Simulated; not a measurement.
## Relativistic treatment of ThSb

```xyz
2
Lattice="0.0000 3.1590 3.1590 3.1590 0.0000 3.1590 3.1590 3.1590 0.0000" Properties=species:S:1:pos:R:3 pbc="T T T"
Th    0.0000    0.0000    0.0000
Sb    3.1590    3.1590    3.1590
```

Atom numbers follow the list: Th1, Sb2.

The cell is COD entry 9008745, as deposited and not checked against the literature; nothing was relaxed.

One fixed cell is solved with PBE by all-electron LAPW under different relativistic treatments. Pressure is positive in compression.

Sampling and basis: a Γ-centred 10×10×10 k mesh, Fermi–Dirac smearing of 0.05 eV, basis error target 0.5 meV/atom, no spin polarisation.

```
                                             setting  P (GPa)
                                 scalar-relativistic     2.12
                                    non-relativistic        ?
                            with spin–orbit coupling        ?
scalar-relativistic, inner shells corrected to Dirac     2.15
```

Question: What belongs in the row "with spin–orbit coupling", column "P (GPa)"?

Answer: 1.99.

Question: Give the missing entry: row "non-relativistic", column "P (GPa)".

Answer: 8.42.

Time and hardware: 4 timed runs behind this (inputs of 2 atoms) took 15 s to 2.2 min of wall time each, on one thread (processor not recorded). The program was a development build.
